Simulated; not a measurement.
# SrHg: what changed settings do

All trials start from this input:

```yaml
crystal:
  lattice:
    - [3.96299693, 0.0, 0.0]
    - [0.0, 3.96299693, 0.0]
    - [0.0, 0.0, 3.96299693]
  atoms:
    - { symbol: Sr, position: [0.5, 0.5, 0.5] }
    - { symbol: Hg, position: [0.0, 0.0, 0.0] }
basis:
  ecutwfc: 420
kpoints:
  mp_grid: { grid: [4, 4, 4] }
hamiltonian:
  xc: pbe
scf:
  occupations: { method: gaussian, width: 0.1 }
output:
  forces: true
  stress: true
  eigenvalues: true
```

Command:

```bash
dft run input.yaml --threads 1 --pin off --max-ram 1331MiB --backend cpu --events-out ev --progress --plain --runs-dir out
```

The run converges in 6 SCF iterations on 10 irreducible k-points: pressure 1.59 GPa, no gap.

Settings here are deliberately varied, not converged. Each trial's input is given as a difference from the reference's; energies are extrapolated to zero smearing where there is one, and pressure is positive in compression.

Trial 1:

```diff
 hamiltonian:
+  dispersion: d3bj
 scf:
-  occupations: { method: gaussian, width: 0.1 }
+  occupations: { method: methfessel_paxton, width: 0.044 }
```

The run converges in 6 SCF iterations on 10 irreducible k-points: pressure -0.14 GPa, no gap.

Trial 2 (one atom moved):

```diff
 crystal:
   atoms:
-    - { symbol: Hg, position: [0.0, 0.0, 0.0] }
+    - { symbol: Hg, position: [0.0126167143, 0.0, 0.0] }
 basis:
-  ecutwfc: 420
+  ecutwfc: 500
+  ecutrho_ratio: 6
 kpoints:
-  mp_grid: { grid: [4, 4, 4] }
+  mp_grid: { grid: [2, 2, 2] }
 hamiltonian:
-  xc: pbe
+  xc: r2scan
 scf:
-  occupations: { method: gaussian, width: 0.1 }
+  occupations: { method: gaussian, width: 0.01 }
+  mixing: { algorithm: msr1, preconditioner: kerker_dos }
+  initial_density: { chi_scale: 0, normalization: atom }
+  eigensolver: { kind: davidson, full_accuracy: true }
+  max_iter: 66
```

The run converges in 34 SCF iterations on 6 irreducible k-points: pressure -1.09 GPa, largest force 0.115 eV/Å, no gap.

Trial 3:

```diff
 hamiltonian:
-  xc: pbe
+  xc: lda
 scf:
-  occupations: { method: gaussian, width: 0.1 }
+  occupations: { method: methfessel_paxton, width: "0.02 Ry" }
+relax:
+  adjacent_minimum: "off"
+  f_tol: 0.04
+  max_steps: 5
```

The relaxation ends after 1 step and 6 SCF iterations, 0.00 meV per atom in free energy under its start, at 31.12 Å³/atom: pressure -2.29 GPa, no gap. It warns that the SCF threshold is loose for the stress.

Wall-clock times with 2 atoms in the input: PBE single point, 1.8 s; PBE+D3(BJ) single point, 1.9 s; LDA relaxation, 2.1 s; r2SCAN single point, 23 s. They ran on one thread (processor not recorded). This isn't a like-for-like benchmark. The program was a development build.
